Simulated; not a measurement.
# LiCrO2: relaxation and properties

This session takes LiCrO2 and sets out to relax cell and atoms and compute bands, density of states and charges.

Computed with an electronic-structure code (DFT PBE, scalar-relativistic, plane waves, PAW, unless a step's input says otherwise).

**Measured values to compare with.**

“7Li NMR, magnetic susceptibility, and heat capacity studies on the triangular lattice system LiCrO2”, 2006, arxiv:cond-mat/0612435 reports, for a powder of LiCrO2: lattice constant a 2.8949 ± 0.0012 Å; lattice constant c 14.3886 ± 0.0098 Å.

How close the calculation comes is told below.

### 1 The system as given

The structure is trigonal, space group R-3m (No. 166). Conventional cell: a = 2.901 Å, b = 2.901 Å, c = 14.431 Å, α = 90.00°, β = 90.00°, γ = 120.00°. Li (site symmetry -3m) has 6 O at 2.13 Å as nearest neighbours. Around Cr (site symmetry -3m) lie 6 O at 1.99 Å. Around O (site symmetry 3m) lie 3 Cr at 1.99 Å and 3 Li at 2.13 Å.

Coordinates:

```cif
data_structure
_symmetry_space_group_name_H-M 'P 1'
_symmetry_Int_Tables_number 1
_cell_length_a 5.0936
_cell_length_b 5.0936
_cell_length_c 5.0936
_cell_angle_alpha 33.090
_cell_angle_beta 33.090
_cell_angle_gamma 33.090
_cell_volume 35.06
loop_
_atom_site_label
_atom_site_type_symbol
_atom_site_fract_x
_atom_site_fract_y
_atom_site_fract_z
_atom_site_occupancy
Li1 Li 0.00000 0.00000 0.00000 1
Cr1 Cr 0.50000 0.50000 0.50000 1
O1 O 0.24160 0.24160 0.24160 1
O2 O 0.75840 0.75840 0.75840 1
```

Source of the structure: the Crystallography Open Database.

### 2 Probe: one point at the start

input.yaml

```yaml
crystal:
  lattice:
    - [1.4505, 0.8374465655, 4.8103666667]
    - [-1.4505, 0.8374465655, 4.8103666667]
    - [0.0, -1.6748931309, 4.8103666667]
  atoms:
    - { symbol: Li, position: [0.0, 0.0, 0.0] }
    - { symbol: Cr, position: [0.5, 0.5, 0.5], spin: 3.0 }
    - { symbol: O, position: [0.2416, 0.2416, 0.2416] }
    - { symbol: O, position: [0.7584, 0.7584, 0.7584] }
basis:
  ecutwfc: 420
kpoints:
  mp_grid: { grid: [6, 6, 6] }
hamiltonian:
  xc: pbe
scf:
  occupations: { method: gaussian, width: 0.1 }
  lower_state_search: "off"
output:
  forces: true
  stress: true
  eigenvalues: true
  populations: true
magnetization:
  spin_polarized: true
```

The run is started by

```console
$ dft run input.yaml --threads 1 --pin off --max-ram 2560MiB --backend cpu --events-out ev --progress --plain --runs-dir out
```

Log, cut to the lines that bear on the results:

```text
[...]
SCF converged after 10 iterations
Magnetization: 3.0000 μB (16.0000 up, 13.0000 down)
Absolute magnetization: 3.0282 μB (∫|ρ↑−ρ↓|, with the PAW one-centre terms)
Spin contamination: 0.0153 ħ² per cell (⟨S²⟩ above its minimum at these occupations)
Per-site moments (μB) at R_I (Å): [(-0.0017560700243655885, 0.8806413810900965), (2.39277356920988, 0.8223794536172356), (0.043869409491182565, 0.8223794536172359), (0.04386940949118306, 0.8223794536172356)]
Free energy (F): -4720.526915 eV
[...]
E sigma→0 (E₀):  -4720.526915 eV
Fermi energy:    11.376728 eV
[...]
--- Forces (eV/Å), atoms counted from 1 ---
  atom   1  Li     0.00000000     0.00000000     0.00000000
[...]
  atom   4  O     -0.00000000    -0.00000000    -0.11738497
[...]
--- Stress (GPa, compression-positive) ---
        6.735033       0.000000       0.000000
        0.000000       6.735033      -0.000000
        0.000000      -0.000000       1.715261
  P = ⅓ Tr σ = 5.0618 GPa (50.618 kbar)
--- Band table (eV; the first three rows and the last of 64) ---
  k-point 0 ↑: bands = ["-62.0819", "-34.4061", "-33.4563", "-33.3443", "-33.3443", "-9.1670", "-7.7058", "3.5684", "5.5004", "5.5004", "8.1147", "8.2942", "8.2942", "9.5962", "9.5962", "10.5390", "13.4724", "13.4724", "15.4419", "17.5695"]
[...]
--- Löwdin populations: 4 sites ---
  site symbol       q [e]    m [muB]
     0     Li      2.2641     0.0142
     1     Cr     12.8635     2.8390
     2      O      6.8564     0.0606
     3      O      6.8564     0.0606
  spilling = 0.005506 (of n_electrons = 29.000000)
```

Run time: 4.1 s. Hardware: 1 thread of Intel Xeon Platinum 8375C at 2.90GHz (Ice Lake), shared host; peak memory 0.38 GiB.

Per atom:

| atom | moment in the atom's sphere (μB) | Löwdin electrons |
| --- | --- | --- |
| Li1 | 0.00 | 2.26 |
| Cr2 | 2.39 | 12.86 |
| O3 | 0.04 | 6.86 |
| O4 | 0.04 | 6.86 |

The Löwdin counts miss 0.16 of the 29 electrons, which the atomic orbitals do not span, so they are no charges.

From the probe: pressure 5.1 GPa, largest force 0.12 eV/Å, gap on this mesh 1.01 eV. The gap decides the next run's mesh: 12×12×12 points and a smearing of 0.02 eV.

### 3 Relaxing cell and atoms

input.yaml

```yaml
crystal:
  lattice:
    - [1.4505, 0.8374465655, 4.8103666667]
    - [-1.4505, 0.8374465655, 4.8103666667]
    - [0.0, -1.6748931309, 4.8103666667]
  atoms:
    - { symbol: Li, position: [0.0, 0.0, 0.0] }
    - { symbol: Cr, position: [0.5, 0.5, 0.5], spin: 2.63 }
    - { symbol: O, position: [0.2416, 0.2416, 0.2416] }
    - { symbol: O, position: [0.7584, 0.7584, 0.7584] }
basis:
  ecutwfc: 420
kpoints:
  mp_grid: { grid: [12, 12, 12] }
hamiltonian:
  xc: pbe
scf:
  occupations: { method: gaussian, width: 0.02 }
output:
  forces: true
  stress: true
  eigenvalues: true
  populations: true
  write_density: true
  write_potential: true
  elf: true
  volumetric_format: npy
magnetization:
  spin_polarized: true
relax:
  adjacent_minimum: "off"
  f_tol: 0.005
  max_steps: 80
  cell: { stress_tol: 0.05 }
```

The run is started by

```console
$ dft run input.yaml --threads 1 --pin off --max-ram 2560MiB --backend cpu --events-out ev --progress --plain --runs-dir out
```

Log:

```text
Warning: RAYON_NUM_THREADS=1 ignored (pool sized by the plan → 1); use --threads N
basis.fft_grid_basis auto: the FFT boxes are laid along the combinations [[1, -1, 0], [0, 1, 0], [0, -1, 1]] of the cell's own vectors, 2.901, 5.094 and 2.901 Å long. The dense box has 20×36×20 points. Along the cell's own vectors, as sized, it would have 36×36×36, 3.24 times as many. Of the 12 symmetry operations that the crystal satisfies within crystal.symmetry.tolerance (time reversal apart; of a slab, those that keep its plane) the dense box along the cell's own vectors carries 12, and the one as laid loses 8 of those. basis.fft_grid_basis: typed keeps the cell's own vectors: state it where this run's energies or levels are differenced outside the engine with another run's, or held beside a run that keeps those vectors. Those combinations have planes normal to reciprocal vector 3, as the cell's own vectors have. Each planar average written beside output.write_density, output.write_potential has a row for each plane of the box: 20. The volumetric files lie along those combinations, not along the cell's own vectors: a cube or XSF file states them, and fields.json those of NumPy files.
Engine: dft, x86_64-unknown-linux-gnu
Pseudopotentials: kind: paw
Pseudopotential: Li, paw, valence charge 3, recommended cutoff 420 eV (normal), Li.paw
Pseudopotential: Cr, paw, valence charge 14, recommended cutoff 420 eV (normal), Cr.paw
Pseudopotential: O, paw, valence charge 6, recommended cutoff 420 eV (normal), O.paw
Functional definition: PBE
  parameter kappa = 0.804
  parameter beta = 0.06672455060314922
  exchange = pbe_x(kappa = kappa, mu = beta*pi^2/3)
  correlation = pbe_c(beta = beta)
Crystal: 4 atoms, lattice volume = 35.059 Å³
Basis set: ecut = 420 eV, 677 PW (Γ), FFT grids on a1−a2, a2, −a2+a3, exchange–correlation on 40×72×40 points (8 copies of the dense FFT grid, shifted against one another)
Bands: 20, of which v1, the nominal top of the filled ones, is band 15 counted from 1 (14 counted from 0)
Symmetry: 12 space group operations
Space group: R-3m (ITA 166), of the structure as read, at distance tolerance 3.3e-5 Å
Magnetic group: BNS 166.97 (UNI 1327), of the structure as read, at distance tolerance 3.3e-5 Å
k-points: 189 of 1728
Non-local potential: Li, projectors of the file, l = 0: 3, l = 1: 2, l = 2: 1
Non-local potential: Cr, projectors of the file, l = 0: 3, l = 1: 2, l = 2: 3, l = 3: 1
Non-local potential: O, projectors of the file, l = 0: 2, l = 1: 2, l = 2: 1
PAW form: soft (Blöchl's): semilocal exchange-correlation on the pseudo side does not see the compensation charge
PAW one-centre angular grid: Li, 110 points (default); XC on 64 Gauss nodes
PAW one-centre angular grid: Cr, 590 points (default); XC on 64 Gauss nodes
PAW one-centre angular grid: O, 110 points (default); XC on 64 Gauss nodes
Initial density: superposition of atomic densities (chi_scale 0.1, normalization cell, long waves kept (reshape's long-wave potential 0.10 eV rms))
Starting moments: Σ|m| = 2.63 μB on 1 of 4 sites
Initial wavefunctions: pseudopotential atomic-orbital guess
Functional: x = pbe(κ = 0.804, μ = 0.2195149727645171), c = pbe(β = 0.06672455060314922)
iter 1 solved again at ethr=1.32e-3 eV; its pass at ethr=3.10e-3 eV (dr2=3.83e-1 eV) is discarded
SCF iter   1: F=—  HF=-4720.455387 eV  |F-HF|=—  |Δ(HF+E_count)|=         —  Δρ=6.71e-2 (↑6.71e-2 ↓3.41e-2)  dr2=3.84e-1  dr2_m=6.61e-1  M=2.994 μB ∫|m|=2.996 μB  β_m=0.30  ethr=1.32e-3  ⟨swp⟩=1.0  Hψ=39505  notcnv=0
Mixer restart at iter 1: flushing history
preconditioner: auto → Kerker (q_TF=auto, 2.643 Å⁻¹)  [metal: Δε(μ)=0.010 eV  Ē_g=11.636 eV  σ=0.020 eV  W_gap=0.26  n_scr=10 (ndim 8)  ℏωp=27.3 eV  f_vac=0.000  D(μ)=0.46/eV (n_scr^D=2)]
spin=Collinear: Kerker preconditioning applied to the charge; magnetization (m = ρ↑ − ρ↓) channel mixes plain (no charge-response kernel on spin).
SCF iter   2: F=—  HF=-4720.418235 eV  |F-HF|=—  |Δ(HF+E_count)|=   3.72e-2  Δρ=4.60e-2 (↑4.60e-2 ↓2.77e-2)  dr2=1.92e-1  dr2_m=3.43e-1  M=3.000 μB ∫|m|=3.005 μB  β_m=0.65  ethr=1.32e-3  ⟨swp⟩=2.0  Hψ=9300  notcnv=0
preconditioner: auto → none  [insulator: Δε(μ)=0.232 eV  Ē_g=11.775 eV  σ=0.020 eV  W_gap=1.00  n_scr=10 (ndim 8)  ℏωp=27.3 eV  f_vac=0.000  D(μ)=0.00/eV (n_scr^D=0)  ε∞_Penn≈6.4]
SCF iter   3: F=—  HF=-4720.612247 eV  |F-HF|=—  |Δ(HF+E_count)|=         —  Δρ=2.46e-2 (↑2.46e-2 ↓1.41e-2)  dr2=4.55e-1  dr2_m=1.45e-2  M=3.000 μB ∫|m|=3.029 μB  β_m=0.65  ethr=6.61e-4  ⟨swp⟩=2.5  Hψ=15430  notcnv=0  defer=2
Mixer restart at iter 3: flushing history
SCF iter   4: F=—  HF=-4720.739891 eV  |F-HF|=—  |Δ(HF+E_count)|=   1.28e-1  Δρ=3.38e-2 (↑3.38e-2 ↓2.52e-2)  dr2=1.19e0  dr2_m=1.06e-2  M=3.000 μB ∫|m|=3.020 μB  β_m=0.44  ethr=6.61e-4  ⟨swp⟩=3.1  Hψ=19067  notcnv=0  defer=201  recentre
SCF iter   5: F=—  HF=-4720.526039 eV  |F-HF|=—  |Δ(HF+E_count)|=   2.14e-1  Δρ=2.06e-3 (↑1.75e-3 ↓2.06e-3)  dr2=1.08e-3  dr2_m=6.79e-4  M=3.000 μB ∫|m|=3.026 μB  β_m=0.73  ethr=6.61e-4  ⟨swp⟩=2.6  Hψ=16725  notcnv=0  defer=304
SCF iter   6: F=—  HF=-4720.527923 eV  |F-HF|=—  |Δ(HF+E_count)|=   1.88e-3  Δρ=1.48e-3 (↑1.48e-3 ↓1.10e-3)  dr2=2.36e-3  dr2_m=1.65e-5  M=3.000 μB ∫|m|=3.027 μB  β_m=0.73  ethr=3.71e-6  ⟨swp⟩=2.0  Hψ=16916  notcnv=0  defer=341
SCF iter   7: F=—  HF=-4720.527487 eV  |F-HF|=—  |Δ(HF+E_count)|=   4.36e-4  Δρ=4.48e-4 (↑3.85e-4 ↓4.48e-4)  dr2=2.49e-4  dr2_m=1.61e-6  M=3.000 μB ∫|m|=3.027 μB  β_m=0.62  ethr=3.71e-6  ⟨swp⟩=2.0  Hψ=13843  notcnv=0  defer=341
SCF iter   8: F=—  HF=-4720.527461 eV  |F-HF|=—  |Δ(HF+E_count)|=   2.61e-5  Δρ=6.17e-5 (↑5.05e-5 ↓6.17e-5)  dr2=5.24e-6  dr2_m=1.68e-7  M=3.000 μB ∫|m|=3.027 μB  β_m=0.76  ethr=8.59e-7  ⟨swp⟩=2.4  Hψ=10586  notcnv=0  defer=341
SCF iter   9: F=—  HF=-4720.527544 eV  |F-HF|=—  |Δ(HF+E_count)|=   8.33e-5  Δρ=1.50e-5 (↑1.50e-5 ↓1.02e-5)  dr2=2.94e-7  dr2_m=1.51e-8  M=3.000 μB ∫|m|=3.027 μB  β_m=0.73  ethr=1.81e-8  ⟨swp⟩=2.1  Hψ=10334  notcnv=0  defer=341
SCF iter  10: F=-4720.527544 eV  HF=-4720.527544 eV  |F-HF|=1.28e-9  |Δ(HF+E_count)|=   3.03e-8  Δρ=2.38e-6 (↑2.38e-6 ↓1.49e-6)  dr2=6.64e-10  dr2_m=9.64e-10  M=3.000 μB ∫|m|=3.027 μB  ethr=3.45e-10  ⟨swp⟩=7.2  Hψ=41803  notcnv=0
SCF 1 converged in 10 iterations: F = -4720.527544 eV  dr2 = 6.64e-10
relax step   1: F+E_penalty+E_count = -4720.52754420 eV  Δ(F+E_penalty+E_count) = +0.000e0 eV  max|allowed force component| = 1.185e-1 eV/Å  Δτ_max = 0.0000 Å  P = +5.060 GPa  Ω = 35.059 Å³  (10 SCF iters, dr2 threshold 1.00e-7 eV, accepted)
[... 16 lines left out ...]
relax step   2: F+E_penalty+E_count = -4720.54256867 eV  Δ(F+E_penalty+E_count) = -1.502e-2 eV  max|allowed force component| = 7.157e-2 eV/Å  Δτ_max = 0.0028 Å  P = +1.901 GPa  Ω = 35.548 Å³  energy of the carried Pulay correction = -2.225e-3 eV  (8 SCF iters, dr2 threshold 4.00e-7 eV, accepted)
[... 12 lines left out ...]
relax step   3: F+E_penalty+E_count = -4720.54333618 eV  Δ(F+E_penalty+E_count) = -7.675e-4 eV  max|allowed force component| = 1.826e-2 eV/Å  Δτ_max = 0.0027 Å  P = +0.293 GPa  Ω = 35.906 Å³  energy of the carried Pulay correction = -3.838e-3 eV  (7 SCF iters, dr2 threshold 4.00e-7 eV, accepted)
[... 10 lines left out ...]
relax step   4: F+E_penalty+E_count = -4720.54313335 eV  Δ(F+E_penalty+E_count) = +2.028e-4 eV  max|allowed force component| = 1.042e-3 eV/Å  Δτ_max = 0.0001 Å  P = +0.005 GPa  Ω = 35.968 Å³  energy of the carried Pulay correction = -4.115e-3 eV  (6 SCF iters, dr2 threshold 4.00e-7 eV, accepted)
[... 12 lines left out ...]
relax step   5: F+E_penalty+E_count = -4720.54805908 eV  Δ(F+E_penalty+E_count) = -4.926e-3 eV  max|allowed force component| = 7.938e-4 eV/Å  Δτ_max = 0.0000 Å  P = +0.242 GPa  Ω = 35.968 Å³  stress off target by 3.04e-1 GPa  SCF on the basis re-selected at this cell (its energy is not comparable with the rows above)  (8 SCF iters)
[... 11 lines left out ...]
relax step   6: F+E_penalty+E_count = -4720.54786842 eV  Δ(F+E_penalty+E_count) = +1.907e-4 eV  max|allowed force component| = 7.850e-4 eV/Å  Δτ_max = 0.0006 Å  P = +0.013 GPa  Ω = 36.021 Å³  energy of the carried Pulay correction = -2.402e-4 eV  (6 SCF iters, dr2 threshold 2.31e-7 eV, accepted)
[... 10 lines left out ...]
relax step   7: F+E_penalty+E_count = -4720.54812285 eV  Δ(F+E_penalty+E_count) = -2.544e-4 eV  max|allowed force component| = 7.297e-4 eV/Å  Δτ_max = 0.0000 Å  P = +0.019 GPa  Ω = 36.021 Å³  stress off target by 2.38e-2 GPa  SCF on the basis re-selected at this cell (its energy is not comparable with the rows above)  (7 SCF iters)
basis re-selected at this cell: Δ(F+E_penalty+E_count) = -2.544e-4 eV, ΔP = +0.005 GPa vs the last step (what re-selecting the basis moved, of the pressure what is left beyond the Pulay correction that the steps carried, after the strain that the cell walked since its last selection, with what the two solves' SCF thresholds leave and, on support functions, any second-order correction that the steps lacked; it is no measure of the basis error at this ecutwfc). This SCF's stress stands 2.38e-2 GPa from its target on what of the cell is left free (relax.cell.stress_tol is 5.00e-2 GPa) and its largest allowed force component is 7.30e-4 eV/Å (relax.f_tol is 5.00e-3 eV/Å): within both
SCF converged after 7 iterations
Magnetization: 3.0000 μB (16.0000 up, 13.0000 down)
Absolute magnetization: 3.0344 μB (∫|ρ↑−ρ↓|, with the PAW one-centre terms)
Spin contamination: 0.0168 ħ² per cell (⟨S²⟩ above its minimum at these occupations)
Per-site moments (μB) at R_I (Å): [(-0.002309071514430157, 0.8894588053360202), (2.4151651852228873, 0.8290856869850237), (0.03653867362425054, 0.8290856869850239), (0.03653867362425058, 0.8290856869850237)]
Free energy (F): -4720.548123 eV
Harris-Foulkes:  -4720.548123 eV  (|F-HF|=0.00e0)
Internal energy: -4720.548123 eV  (E = F + TS)
E sigma→0 (E₀):  -4720.548123 eV
Fermi energy:    10.986798 eV
--- Per-component energies (eV) ---
  E_band       = -321.149902
  E_kinetic    = 714.401087
  E_local      = -2612.614473  (includes V_loc(G=0)·N_el)
  E_nonlocal   = 144.231472
  E_hartree    = 1068.661259
  E_xc         = -298.099214
  E_vxc        = -380.426912  (∫ρ·V_xc dr)
  E_paw        = -1533.468824  (= ΣΔE_a)
  E_vpaw       = -324.068723  (= ΣTr[D̂ρ^β])
  E_aug_tail   = 0.005104  (compensation charges beyond the density's cutoff)
  E_ewald      = -2203.664533
  E_smearing   = -0.000000  (= −TS)
  E_closure    = -0.000000  (closes the sum)
  Σ components = -4720.548123   (vs F -4720.548123, Δ=0.00e0)
--- Forces (eV/Å), atoms counted from 1 ---
  atom   1  Li     0.00000000     0.00000000     0.00000000
  atom   2  Cr     0.00000000     0.00000000     0.00000000
  atom   3  O      0.00000000    -0.00000000    -0.00072969
  atom   4  O     -0.00000000     0.00000000     0.00072969
  max |Σ_I F_I| component: 4.63e-18 eV/Å
--- Stress (GPa, compression-positive) ---
        0.023767       0.000000      -0.000000
        0.000000       0.023767      -0.000000
       -0.000000      -0.000000       0.009171
  P = ⅓ Tr σ = 0.0189 GPa (0.189 kbar)
--- Band table (eV; the first three rows and the last of 378) ---
  k-point 0 ↑: bands = ["-62.5254", "-34.8356", "-33.8903", "-33.7960", "-33.7960", "-9.3963", "-7.9497", "3.3739", "5.1472", "5.1472", "7.8449", "7.9109", "7.9109", "9.1621", "9.1621", "10.1518", "12.9947", "12.9947", "14.8155", "16.9441"]
  k-point 1 ↑: bands = ["-62.5239", "-34.8341", "-33.8878", "-33.8094", "-33.7990", "-9.3246", "-7.9536", "3.4756", "5.0134", "5.1927", "7.4345", "7.6836", "7.9056", "9.2971", "9.3653", "10.1793", "12.7840", "12.9640", "15.1172", "17.3540"]
  k-point 2 ↑: bands = ["-62.5198", "-34.8303", "-33.8810", "-33.8456", "-33.8071", "-9.1237", "-7.9648", "3.7596", "4.7444", "5.3068", "6.4711", "7.2784", "7.8968", "9.4092", "9.7004", "10.2474", "12.4633", "12.9013", "15.8962", "18.2662"]
  k-point 188 ↓: bands = ["-59.5617", "-34.8401", "-30.9572", "-30.9027", "-30.9027", "-9.1136", "-8.0758", "5.0082", "5.7442", "5.7442", "6.4039", "7.8857", "7.8857", "12.2641", "12.2641", "12.9422", "14.2928", "14.2928", "16.6880", "17.5239"]
--- Relaxed structure (5 steps of the walk, 5 accepted, 2 SCFs on fresh bases) ---
  F+E_penalty+E_count = -4720.54812285 eV   max|allowed force component| = 7.297e-4 eV/Å   (the final SCF, on the basis selected at the relaxed cell)
  cell:  # Å, volume = 36.0210 Å³
    - [1.4722750960910398, 0.8500184230659651, 4.797188648812815]
    - [-1.4722750960910398, 0.8500184230659651, 4.797188648812815]
    - [-4.389198027186693e-34, -1.7000368460820672, 4.797188648821651]
  atoms:
    - { symbol: Li, position: [1.1269433783155589e-20, 1.126943378315559e-20, 1.1269433783904129e-20] }
    - { symbol: Cr, position: [0.49999999999999994, 0.49999999999999994, 0.4999999999999999] }
    - { symbol: O, position: [0.24116794767443853, 0.24116794767443853, 0.24116794767443853] }
    - { symbol: O, position: [0.7588320523255614, 0.7588320523255614, 0.7588320523255613] }
--- Löwdin populations: 4 sites ---
  site symbol       q [e]    m [muB]
     0     Li      2.2654     0.0133
     1     Cr     12.8530     2.8564
     2      O      6.8597     0.0517
     3      O      6.8597     0.0517
  spilling = 0.005597 (of n_electrons = 29.000000)
```

Wall time 100 s (1 thread of Intel Xeon Platinum 8375C at 2.90GHz (Ice Lake), shared host); peak memory 0.57 GiB.

Step by step:

| step | energy from step 1 (eV/cell) | largest force component (eV/Å) | pressure (GPa) | volume (Å³) |
| --- | --- | --- | --- | --- |
| 1 | 0.0000 | 0.1185 | 5.06 | 35.06 |
| 2 | -0.0150 | 0.0716 | 1.90 | 35.55 |
| 3 | -0.0158 | 0.0183 | 0.29 | 35.91 |
| 4 | -0.0156 | 0.0010 | 0.01 | 35.97 |
| 5 | -0.0205 | 0.0008 | 0.24 | 35.97 |
| 6 | -0.0203 | 0.0008 | 0.01 | 36.02 |
| 7 | -0.0206 | 0.0007 | 0.02 | 36.02 |

Step 1 is the start. Steps 5, 7 each repeat the geometry before them on a plane-wave basis chosen anew, so the energy can jump there without any move.

Lengths and angles in the start's conventional setting:

|  | before | after | change |
| --- | --- | --- | --- |
| a (Å) | 2.901 | 2.945 | +1.5 % |
| b (Å) | 2.901 | 2.945 | +1.5 % |
| c (Å) | 14.431 | 14.392 | -0.3 % |
| volume (Å³/atom) | 8.76 | 9.01 | +2.7 % |
| shortest distance (Å) | 1.994 | 2.010 | +0.8 % |
| space group (0.01 Å) | R-3m | R-3m | same |

The run keeps the 12 symmetry operations of the start, so it could not have lowered the symmetry.

Site by site:

| atom | moment in the atom's sphere (μB) | Löwdin electrons |
| --- | --- | --- |
| Li1 | 0.00 | 2.27 |
| Cr2 | 2.42 | 12.85 |
| O3 | 0.04 | 6.86 |
| O4 | 0.04 | 6.86 |

The Löwdin counts miss 0.16 of the 29 electrons, which the atomic orbitals do not span, so they are no charges.

Axes a, b and c in the maps are those of this run's conventional cell (a, b, c = 2.945, 2.945, 14.392 Å).

Density in a lattice plane of the grid's cell (edges 2.94 and 14.39 Å, at 0.000 of the third edge), which holds Li and Cr and O.

Values in e/Å³, 12 rows by 6 columns:
```
 0.06  0.12  0.35  0.62  0.35  0.12
 0.30  0.26  0.39  0.75  0.38  0.26
 7.23  2.93  0.37  0.12  0.37  2.93
 0.09  0.08  0.06  0.07  0.06  0.08
 0.17  0.18  0.35  0.56  0.35  0.18
21.66  7.18  0.43  0.21  0.43  7.18
 0.17  0.18  0.35  0.56  0.35  0.18
 0.09  0.08  0.06  0.07  0.06  0.08
 7.23  2.93  0.37  0.12  0.37  2.93
 0.30  0.26  0.38  0.75  0.39  0.26
 0.06  0.12  0.35  0.62  0.35  0.12
 9.45  1.41  0.06  0.06  0.06  1.41
```
Columns run along the first of these edges and rows up along the second, over one cell in 6 and 12 even steps from the bottom left corner. Atoms in the plane (fractional): Li at (0.00, 0.00), Cr at (1.00, 0.50), O at (1.00, 0.24), O at (0.00, 0.76).

ELF in the same plane.

Ten even steps from ' ' (0.02) to '@' (1.00):
```
    --++--  
  ..==**==..
..    ..    
####......##
--##++  ++##
##**..  ..**
            
  ..==**==..
++..::++::..
@@##..  ..##
++..::++::..
  ..==**==..
            
##**..  ..**
--##++  ++##
####......##
..    ..    
  ..==**==..
    --++--  
@@++      ++
```
Columns run along the first of these edges and rows up along the second, over one cell in 6 and 20 even steps from the bottom left corner. Atoms in the plane (fractional): Li at (0.00, 0.00), Cr at (1.00, 0.50), O at (1.00, 0.24), O at (0.00, 0.76).

Both are smooth fields of the valence electrons: close to the nuclei they are not physical.

Spin density (up less down) in a lattice plane of the grid's cell (edges 2.94 and 14.39 Å, at 0.000 of the third edge), which holds Li and Cr and O.

Values in e/Å³, 12 rows by 6 columns:
```
 0.00  0.00  0.00  0.01  0.00  0.00
 0.00  0.03  0.13  0.26  0.13  0.03
 0.12  0.01  0.00  0.02  0.00  0.01
 0.00  0.00  0.00  0.00  0.00  0.00
 0.08  0.04  0.00 -0.01  0.00  0.04
 4.43  1.54  0.14  0.02  0.14  1.54
 0.08  0.04  0.00 -0.01  0.00  0.04
 0.00  0.00  0.00  0.00  0.00  0.00
 0.12  0.01  0.00  0.02  0.00  0.01
 0.00  0.03  0.13  0.26  0.13  0.03
 0.00  0.00  0.00  0.01  0.00  0.00
 0.00  0.00  0.00  0.00  0.00  0.00
```
Columns run along the first of these edges and rows up along the second, over one cell in 6 and 12 even steps from the bottom left corner. Atoms in the plane (fractional): Li at (0.00, 0.00), Cr at (1.00, 0.50), O at (1.00, 0.24), O at (0.00, 0.76).

The highest ELF values outside the cores: 0.86 beside O, off the lines to its neighbours, 0.6 Å from O; 0.85 in the shell around O, 0.6 Å from O.

(Part 1 of 3 ends here.)
